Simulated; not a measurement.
**NbRu: further runs on the relaxed cell**

The task here is to estimate one member of a computed series from the others.

Program: an electronic-structure code. Level of theory: DFT PBE, scalar-relativistic, plane waves, PAW. These are calculated values, not measurements.

2 further runs of the same task are left out: 2 set aside as unsound or not needed.

## The structure to begin with

The structure is tetragonal, space group P4/mmm (No. 123). Conventional cell: a = 3.059 Å, b = 3.059 Å, c = 3.417 Å, α = 90.00°, β = 90.00°, γ = 90.00°. Nb (site symmetry 4/mmm) is surrounded by 8 Ru at 2.76 Å and 4 Nb at 3.06 Å. Ru (site symmetry 4/mmm) has 8 Nb at 2.76 Å and 4 Ru at 3.06 Å as nearest neighbours.

Structure file:

```
Nb Ru
1.0
     3.05912    0.00000    0.00000
     0.00000    3.05912    0.00000
     0.00000    0.00000    3.41670
Nb Ru
1 1
Cartesian
  0.0000 0.0000 0.0000
  1.5296 1.5296 1.7083
```

This cell was relaxed beforehand with the same method: volume 15.99 Å³/atom, gap on the mesh none (metal).

Set-up of the first run:

File input.yaml:

```yaml
crystal:
  lattice:
    - [3.0591201408, 0.0, 0.0]
    - [0.0, 3.0591201408, 0.0]
    - [0.0, 0.0, 3.4166985189]
  atoms:
    - { symbol: Nb, position: [0.0, 0.0, 0.0] }
    - { symbol: Ru, position: [0.5, 0.5, 0.5] }
basis:
  ecutwfc: 420
kpoints:
  mp_grid: { grid: [14, 14, 12] }
  band_path:
    path:
      - [[0.0, 0.0, 0.0], [0.0, 0.5, 0.0], [0.5, 0.5, 0.0], [0.0, 0.0, 0.0], [0.0, 0.0, 0.5], [0.0, 0.5, 0.5], [0.5, 0.5, 0.5], [0.0, 0.0, 0.5]]
      - [[0.0, 0.5, 0.0], [0.0, 0.5, 0.5]]
      - [[0.5, 0.5, 0.0], [0.5, 0.5, 0.5]]
    npoints: 14
hamiltonian:
  xc: pbe
scf:
  occupations: { method: gaussian, width: 0.1 }
  n_extra_bands: 6
output:
  forces: true
  stress: true
  eigenvalues: true
  populations: true
  dos: { projected: true, de: 0.02, nscf_kmesh: { grid: [21, 21, 18] } }
  bader: true
  write_density: true
  write_potential: true
  elf: true
  volumetric_format: npy
```

The run is started by

```console
dft run input.yaml --threads 1 --pin off --max-ram 2560MiB --backend cpu --events-out ev --progress --plain --runs-dir out
```

Steps of the session up to this table: Electronic structure at the relaxed geometry; The cell as listed, for comparison; Point at V/V0 = 0.97; Volume × 1.03; Volume × 0.94; The cell scaled to 1.06 of its volume; Volume × 0.91; Volume × 1.10; The cell scaled to 0.88 of its volume.

One of the session's tables, all rows but one given; the rest of the session is left out.

It belongs to the step «Fit of the equation of state». 

| volume (Å³/atom) | energy above the lowest point (meV/atom) | pressure (GPa) |
| --- | --- | --- |
| 14.069 | 210.6 | 39.26 |
| 14.548 | ? | ? |
| 15.028 | 46.9 | 16.58 |
| 15.507 | 11.1 | 7.62 |
| 15.987 | 0.0 | -0.02 |
| 16.467 | 10.1 | -6.53 |
| 16.946 | 38.2 | -12.07 |
| 17.586 | 99.2 | -18.19 |

Q: Estimate the row for volume (Å³/atom) = 14.548 from the others.

Worked estimate for «energy above the lowest point (meV/atom)». A straight line through the neighbours (14.069, 210.6) and (15.028, 46.9) gives 210.6 + (46.9 − 210.6) × (14.548 − 14.069) / (15.028 − 14.069) = 128.8; a parabola fitted to 3 rows on both sides gives 113.5.

The run gave: energy above the lowest point (meV/atom): 111.9; pressure (GPa): 27.04. In «energy above the lowest point (meV/atom)» the line misses by +16.9 and the parabola by +1.6.

Wall-clock times with 2 atoms in the input, where recorded: PBE fixed-volume relaxation (7 runs), 16 to 22 s each; PBE cell relaxation, 20 s; PBE single point (2 runs), 9.1 to 40 s each. They ran on one thread of Intel Xeon Platinum 8488C (Sapphire Rapids). The times give a sense of scale, and aren't a controlled comparison. The hosts were shared, so the times are rough. The program was a development build.
